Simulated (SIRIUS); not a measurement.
# TaRu (Cmmm) in SIRIUS: reference runs

Reference runs on TaRu: the cell as given and a disturbed copy.

All numbers are computed with SIRIUS 7.12.0; they aren't measurements. Logs are shortened: lines on timing, memory, paths and dates and some standing lists are left out, and cuts for length are marked. The log counts tension as positive stress, the text compression.

### Step 1. The structure

It takes space group Cmmm (No. 65, orthorhombic). The conventional cell has a = 3.308 Å, b = 4.683 Å, c = 4.162 Å, α = 90.00°, β = 90.00°, γ = 90.00°. Around Ta (site symmetry mmm) lie 4 Ru at 2.66 Å and 4 Ta at 2.87 Å. Ru (site symmetry mmm) has 4 Ta at 2.66 Å and 4 Ru at 2.87 Å as nearest neighbours.

The cell comes from a database or a generator and needn't be the stable form of this composition.

### Step 2. Single point, PBEsol

sirius.json reads:

```json
{
  "control": {
    "processing_unit": "cpu",
    "verbosity": 2,
    "num_bands_to_print": 23,
    "print_forces": true,
    "print_stress": true
  },
  "parameters": {
    "electronic_structure_method": "pseudopotential",
    "xc_functionals": ["XC_GGA_X_PBE_SOL", "XC_GGA_C_PBE_SOL"],
    "gk_cutoff": 9.2,
    "pw_cutoff": 18.4,
    "ngridk": [10, 10, 7],
    "shiftk": [0, 0, 0],
    "smearing": "fermi_dirac",
    "smearing_width": 0.0018374661,
    "num_bands": 23,
    "num_mag_dims": 0,
    "num_dft_iter": 100,
    "energy_tol": 1e-08,
    "density_tol": 1e-06
  },
  "iterative_solver": {
    "type": "davidson",
    "min_tolerance": 1e-10
  },
  "mixer": {
    "type": "anderson",
    "beta": 0.7,
    "max_history": 8
  },
  "settings": {
    "tol_ne": 1e-10,
    "pseudo_grid_cutoff": 6.5
  },
  "unit_cell": {
    "lattice_vectors": [
      [3.125837556718, -4.425007259863, 0.0],
      [3.125837556718, 4.425007259863, 0.0],
      [0.0, 0.0, 7.865839484843]
    ],
    "atom_coordinate_units": "lattice",
    "atom_types": ["Ta", "Ru"],
    "atom_files": {
      "Ru": "Ru.json",
      "Ta": "Ta.json"
    },
    "atoms": {
      "Ta": [
        [0.5, 0.5, 0.5]
      ],
      "Ru": [
        [0.0, 0.0, 0.0]
      ]
    }
  }
}
```

Potentials or basis: PseudoDojo 0.4.1 PBEsol standard (scalar relativistic).

The run is started by

```bash
upf_to_json Ru.upf
upf_to_json Ta.upf
OMP_NUM_THREADS=1 sirius.scf --input=sirius.json --output=out.json --task=0
```

The log of the run:

```text
[info] SIRIUS version : 7.12.0
[info] number of MPI ranks           : 1
[info] MPI grid                      : 1 1
[info] maximum number of OMP threads : 1
[fft] FFT context for density and potential
[fft] =====================================
[fft]   comm size                             : 1
[fft]   plane wave cutoff                     : 18.4
[fft]   grid size                             : 36 36 50   total : 64800
[fft]   grid limits                           : -17 18   -17 18   -24 25
[fft]   number of G-vectors within the cutoff : 11407
[fft]   local number of G-vectors             : 11407
[fft]   number of G-shells                    : 3155
[fft] FFT context for coarse grid
[fft] =====================================
[fft]   comm size                             : 1
[fft]   plane wave cutoff                     : 18.4
[fft]   grid size                             : 36 36 50   total : 64800
[fft]   grid limits                           : -17 18   -17 18   -24 25
[fft]   number of G-vectors within the cutoff : 11407
[fft]   local number of G-vectors             : 11407
[fft]   number of G-shells                    : 3155
[unit cell] lattice vectors
[unit cell]   a1 :       3.1258375567     -4.4250072599      0.0000000000
[unit cell]   a2 :       3.1258375567      4.4250072599      0.0000000000
[unit cell]   a3 :       0.0000000000      0.0000000000      7.8658394848
[unit cell] reciprocal lattice vectors
[unit cell]   b1 :       1.0050402801     -0.7099632767      0.0000000000
[unit cell]   b2 :       1.0050402801      0.7099632767     -0.0000000000
[unit cell]   b3 :      -0.0000000000      0.0000000000      0.7987939900
[unit cell] unit cell volume :       217.59828482 [a.u.^3]
[unit cell] 1/sqrt(omega)    :         0.06779104
[unit cell] MT volume        :         0.00000000 ( 0.00%)
[unit cell] IT volume        :       217.59828482 (100.00%)
[unit cell] number of atom types : 2
[unit cell] type id : 0 symbol : Ta mt_radius :  14.310000 num_atoms : 1
[unit cell] type id : 1 symbol : Ru mt_radius :  15.830000 num_atoms : 1
[unit cell] total number of atoms : 2
[unit cell] number of symmetry classes : 2
[unit cell] number of PAW atoms : 0
[unit cell] atom id  type id  class id             position                      vector_field
[unit cell] ------------------------------------------------------------------------------------------
[unit cell]      0        0        0      0.50000   0.50000   0.50000      0.00000   0.00000   0.00000
[unit cell]      1        1        1      0.00000   0.00000   0.00000      0.00000   0.00000   0.00000
[unit cell] atom id         position (Cartesian, a.u.)
[unit cell] ---------------------------------------------
[unit cell]      0       3.125838    0.000000    3.932920
[unit cell]      1       0.000000    0.000000    0.000000
[unit cell] class id : 0 atom id : 0
[unit cell] class id : 1 atom id : 1
[unit cell] minimum bond length:     5.023815
[unit cell] total number of pseudo wave-functions: 20
[sym] space group number   : 65
[... 221 lines left out ...]
[find] band gap (eV)                  :       0.00000000
[find] Efermi                         :       0.74524325
[find] iteration : 3, RMS (target) : 8.4700e-02 (1.0000e-06) , energy difference (target) : -1.6219e-02 (1.0000e-08)
[find] | SCF iteration   4 out of 100|
[diagonalize] iterative solver tolerance (occupied, empty): 0.000625 0.000625
[diagonalize] average number of iterations: 1.22581
[find] Total energy                   :    -166.11214207 (Ha),    -332.22428413 (Ry)
[... 68 lines left out ...]
[find] | SCF iteration  13 out of 100|
[diagonalize] iterative solver tolerance (occupied, empty): 2.56706e-07 2.56706e-07
[diagonalize] average number of iterations: 1.50806
[find] Total energy                   :    -166.11254895 (Ha),    -332.22509790 (Ry)
[find] Free energy (E-TS)             :    -166.11327316 (Ha),    -332.22654632 (Ry)
[find] band gap (eV)                  :       0.00000000
[find] Efermi                         :       0.74815769
[find] iteration : 13, RMS (target) : 1.1054e-06 (1.0000e-06) , energy difference (target) : 5.8278e-09 (1.0000e-08)
[find] bands are converged : true
[find] iterative solver converged : false
[find] +------------------------------+
[find] | SCF iteration  14 out of 100|
[find] +------------------------------+
[diagonalize] iterative solver tolerance (occupied, empty): 1.10539e-07 1.10539e-07
[diagonalize] average number of iterations: 1.33871
[diagonalize] Lowest band energies
[diagonalize] ik:    0   -1.919931   -1.747170   -0.822225   -0.814454   -0.808063   -0.517322   -0.501865   -0.496534    0.446102    0.547969    0.614492    0.650450    0.689383    0.736075    0.737049    0.784483    0.838657    0.878247    0.885056    0.969758    1.158227    1.211609    1.297542
[diagonalize] ik:    1   -1.919823   -1.746983   -0.822005   -0.814984   -0.808656   -0.517218   -0.503830   -0.497875    0.457549    0.556773    0.617046    0.650913    0.689846    0.727516    0.738997    0.784820    0.811110    0.874767    0.892877    0.993387    1.171426    1.197308    1.305533
[diagonalize] ik:    2   -1.919540   -1.746494   -0.821429   -0.816779   -0.809781   -0.516946   -0.510948   -0.499226    0.489163    0.580018    0.621986    0.650856    0.687036    0.709120    0.743469    0.770985    0.797145    0.872847    0.886749    1.053016    1.129899    1.210640    1.299973
[diagonalize] ik:    3   -1.919189   -1.745888   -0.820714   -0.819581   -0.810551   -0.520359   -0.516609   -0.499941    0.532925    0.604169    0.629595    0.646710    0.679817    0.693363    0.739799    0.749833    0.828980    0.872083    0.881532    1.071565    1.125430    1.182092    1.310655
[diagonalize] ik:    4   -1.918904   -1.745397   -0.822082   -0.820134   -0.810909   -0.527859   -0.516335   -0.500378    0.574804    0.606913    0.639443    0.647136    0.680955    0.683548    0.724292    0.753715    0.858353    0.858767    0.895110    1.041939    1.150338    1.193384    1.255115
[diagonalize] ...
[diagonalize] ik:  119   -1.918645   -1.744927   -0.819774   -0.818026   -0.817009   -0.520492   -0.515902   -0.512333    0.593008    0.612101    0.624706    0.649843    0.674665    0.703682    0.712008    0.798290    0.805560    0.847999    0.858696    0.923678    1.237888    1.290339    1.325295
[diagonalize] ik:  120   -1.918123   -1.743925   -0.820507   -0.820252   -0.819377   -0.528965   -0.517969   -0.513543    0.610545    0.612138    0.623594    0.642296    0.648600    0.674750    0.782875    0.794840    0.858304    0.892348    1.040583    1.070930    1.075769    1.124860    1.139337
[diagonalize] ik:  121   -1.918069   -1.743824   -0.821185   -0.819760   -0.819136   -0.530878   -0.517065   -0.513800    0.600542    0.608128    0.615559    0.644484    0.659796    0.700874    0.766789    0.794617    0.831764    0.920197    0.999088    1.024448    1.098468    1.133676    1.199649
[diagonalize] ik:  122   -1.918173   -1.744025   -0.820336   -0.819436   -0.819203   -0.529175   -0.515953   -0.514319    0.599916    0.607425    0.614550    0.644540    0.667276    0.712926    0.749060    0.794474    0.816935    0.921885    0.933210    0.962226    1.143297    1.217281    1.249389
[diagonalize] ik:  123   -1.917993   -1.743679   -0.821593   -0.819971   -0.818980   -0.532431   -0.517318   -0.513723    0.594376    0.607039    0.607917    0.650991    0.664499    0.715421    0.765215    0.790528    0.818086    0.985065    0.990482    1.026721    1.058803    1.127282    1.202138
[find] Charges and magnetic moments
[find] --------------------------------------------------------------------------------
[find] total charge          : 29.000000
[find] Energy
[find] --------------------------------------------------------------------------------
[find] valence_eval_sum               :      -6.99131692
[find] <rho|V^{XC}>                   :     -24.17122565
[find] <rho|E^{XC}>                   :     -31.65753149
[find] <mag|B^{XC}>                   :       0.00000000
[find] <rho|V^{H}>                    :      47.86400319
[find] one-electron contribution      :     -30.68409446 (Ha),     -61.36818892 (Ry)
[find] hartree contribution           :      23.93200159
[find] xc contribution                :     -31.65753149
[find] ewald contribution             :    -127.70292475
[find] PAW contribution               :       0.00000000
[find] smearing (-TS)                 :      -0.00072421
[find] SCF correction                 :       0.00000016
[find] Total energy                   :    -166.11254895 (Ha),    -332.22509791 (Ry)
[find] Free energy (E-TS)             :    -166.11327316 (Ha),    -332.22654632 (Ry)
[find] band gap (eV)                  :       0.00000000
[find] Efermi                         :       0.74815769
[find] iteration : 14, RMS (target) : 3.4035e-07 (1.0000e-06) , energy difference (target) : -1.4377e-09 (1.0000e-08)
[find] bands are converged : true
[find] iterative solver converged : false
[find] converged after 15 SCF iterations!
[find] Charges and magnetic moments
[find] --------------------------------------------------------------------------------
[find] total charge          : 29.000000
[find] Energy
[find] --------------------------------------------------------------------------------
[find] valence_eval_sum               :      -6.99131692
[find] <rho|V^{XC}>                   :     -24.17122565
[find] <rho|E^{XC}>                   :     -31.65753149
[find] <mag|B^{XC}>                   :       0.00000000
[find] <rho|V^{H}>                    :      47.86400319
[find] one-electron contribution      :     -30.68409446 (Ha),     -61.36818892 (Ry)
[find] hartree contribution           :      23.93200159
[find] xc contribution                :     -31.65753149
[find] ewald contribution             :    -127.70292475
[find] PAW contribution               :       0.00000000
[find] smearing (-TS)                 :      -0.00072421
[find] SCF correction                 :       0.00000016
[find] Total energy                   :    -166.11254895 (Ha),    -332.22509791 (Ry)
[find] Free energy (E-TS)             :    -166.11327316 (Ha),    -332.22654632 (Ry)
[find] band gap (eV)                  :       0.00000000
[find] Efermi                         :       0.74815769
[ground_state] === stress tensor components [kbar] ===
[ground_state] === stress_kin ===
[ground_state] -44840.229558    0.000000    0.000000
[ground_state]     0.000000-44848.106527    0.000000
[ground_state]     0.000000    0.000000-44643.717029
[ground_state] === stress_har ===
[ground_state] -11426.388091    0.000000    0.000000
[ground_state]     0.000000-9843.215990    0.000000
[ground_state]     0.000000    0.000000-11088.357944
[ground_state] === stress_ewald ===
[ground_state] 56703.181481    0.000000    0.000000
[ground_state]     0.00000060748.451675    0.000000
[ground_state]     0.000000    0.00000055212.837607
[ground_state] === stress_vloc ===
[ground_state] 12343.067609   -0.000000    0.000000
[ground_state]    -0.000000 6827.401684    0.000000
[ground_state]     0.000000    0.00000013255.760910
[ground_state] === stress_xc ===
[ground_state] -9986.170336   -0.000000    0.000000
[ground_state]    -0.000000-9981.279112    0.000000
[ground_state]     0.000000    0.000000-9987.213669
[ground_state] === stress_core ===
[ground_state] 20213.532927   -0.000000    0.000000
[ground_state]    -0.00000020221.556734    0.000000
[ground_state]     0.000000    0.00000020203.315774
[ground_state] === stress_nonloc ===
[ground_state] -22931.085758    0.000000    0.000000
[ground_state]     0.000000-23025.157629    0.000000
[ground_state]     0.000000    0.000000-22870.283469
[ground_state] === stress_us_nl ===
[ground_state] -22931.085758    0.000000    0.000000
[ground_state]     0.000000-23025.157629    0.000000
[ground_state]     0.000000    0.000000-22870.283469
[ground_state] === stress_total ===
[ground_state]    75.908275    0.000000    0.000000
[ground_state]     0.000000   99.650835    0.000000
[ground_state]     0.000000    0.000000   82.342179
[ground_state] ==== total Forces in Ha/bohr =====
[ground_state] atom:    0, force:       0.0000000      0.0000000      0.0000000
[... 14 lines left out ...]
[ground_state] atom:    0, force:       0.0000000      0.0000000      0.0000000
[ground_state] atom:    1, force:       0.0000000      0.0000000      0.0000000
[~DFT_ground_state] local op. applied: 90842
[~DFT_ground_state] evp. work count: 15853.8
[~DFT_ground_state] number of iterative solver steps: 3750
```

Run time: 3.8 min. Hardware: 1 thread of Intel Xeon Platinum 8259CL at 2.50GHz (Skylake/Cascade Lake), shared host; peak memory 0.95 GiB.

Results:

```yaml
Free_energy: -4520.1724 eV
Pressure: -8.6 GPa
Band_gap_on_the_k_mesh: none (metal or under the smearing width)
```

Spin-orbit coupling is left out, which matters for the levels of Ta.

(Part 1 of 2 ends here.)
